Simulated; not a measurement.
# Li2Se: a tetragonal deformation path

The task here is to estimate one member of a computed series from the others.

Program: an electronic-structure code. Level of theory: DFT PBE, scalar-relativistic, plane waves, PAW. These are calculated values, not measurements.

### The system as given

Symmetry: Fm-3m, No. 225, cubic system. The conventional cell has a = 6.005 Å, b = 6.005 Å, c = 6.005 Å, α = 90.00°, β = 90.00°, γ = 90.00°. Li (site symmetry -43m) has 4 Se at 2.60 Å in its first shell of neighbours. Se (site symmetry m-3m) has 8 Li at 2.60 Å in its first shell of neighbours.

Coordinates:

```
CELL_PARAMETERS angstrom
0.00000 3.00250 3.00250
3.00250 0.00000 3.00250
3.00250 3.00250 0.00000
ATOMIC_POSITIONS crystal
Li 0.25000 0.25000 0.25000
Li 0.75000 0.75000 0.75000
Se 0.00000 0.00000 0.00000
```

No relaxation comes first: the listed cell is the starting point.

### The reference cell

Reference values: F = -5882.2661 eV; pressure 0.02 GPa; largest force 0.000 eV/Å; gap on the mesh 2.98 eV. It was computed beforehand with the settings of the runs below.

The first run:

At fixed volume and fractional coordinates, lengths along (0.000, 0.000, 1.000) are scaled against those across it; ρ is that ratio over its starting value.

input.yaml reads:

```yaml
crystal:
  lattice:
    - [0.0, 3.370361963, 2.3828459078]
    - [3.370361963, 0.0, 2.3828459078]
    - [3.370361963, 3.370361963, 0.0]
  atoms:
    - { symbol: Li, position: [0.25, 0.25, 0.25] }
    - { symbol: Li, position: [0.75, 0.75, 0.75] }
    - { symbol: Se, position: [0.0, 0.0, 0.0] }
basis:
  ecutwfc: 420
kpoints:
  mp_grid: { grid: [8, 8, 8] }
hamiltonian:
  xc: pbe
scf:
  occupations: { method: gaussian, width: 0.05 }
output:
  forces: true
  stress: true
  eigenvalues: true
```

The run is started by

```sh
dft run input.yaml --threads 1 --pin off --max-ram 2560MiB --backend cpu --events-out ev --progress --plain --runs-dir out
```

Among the steps run: At ρ = 0.707; At ρ = 1.414; Point ρ = 0.850; Point ρ = 1.200; ρ = 0.780; At ρ = 1.300; ρ = 0.920; ρ = 1.100; Point ρ = 0.650; ρ = 1.500; ρ = 0.960; ρ = 1.050.

One of the session's tables, all rows but one given; the rest of the session is left out.

The scan, with free energies counted from the undisturbed cell:

```
    ρ  ΔE (meV/atom)  pressure (GPa)  gap on the mesh (eV)
0.650          330.0            -1.0                  2.01
0.707          210.6            -0.7                  2.08
0.780          107.8            -0.4                  2.21
0.850           46.6            -0.2                  2.39
0.920           12.5             0.0                  2.64
0.960            3.0             0.0                  2.80
1.000            0.0             0.0                  2.98
1.050            4.5             0.0                  2.86
1.100              ?               ?                     ?
1.200           67.7            -0.1                  2.44
1.300          147.1            -0.3                  2.07
1.414          270.6            -0.3                  1.60
1.500          385.0            -0.3                  1.18
```

Estimate the missing values for ρ = 1.100.

Worked estimate for «ΔE (meV/atom)». A straight line through the neighbours (1.050, 4.5) and (1.200, 67.7) gives 4.5 + (67.7 − 4.5) × (1.100 − 1.050) / (1.200 − 1.050) = 25.6; a parabola fitted to 4 rows on both sides gives 18.2.

As computed: ΔE (meV/atom): 17.6; pressure (GPa): 0.0; gap on the mesh (eV): 2.73. In «ΔE (meV/atom)» the line misses by +8.0 and the parabola by +0.6.

Timing: 13 of the runs behind this (PBE single point; inputs of 3 atoms) took 1.9 to 3.6 s of wall time each (median 2.6 s), on one thread of Arm Neoverse V1. The hosts were shared, so the times are rough. The program was a development build.
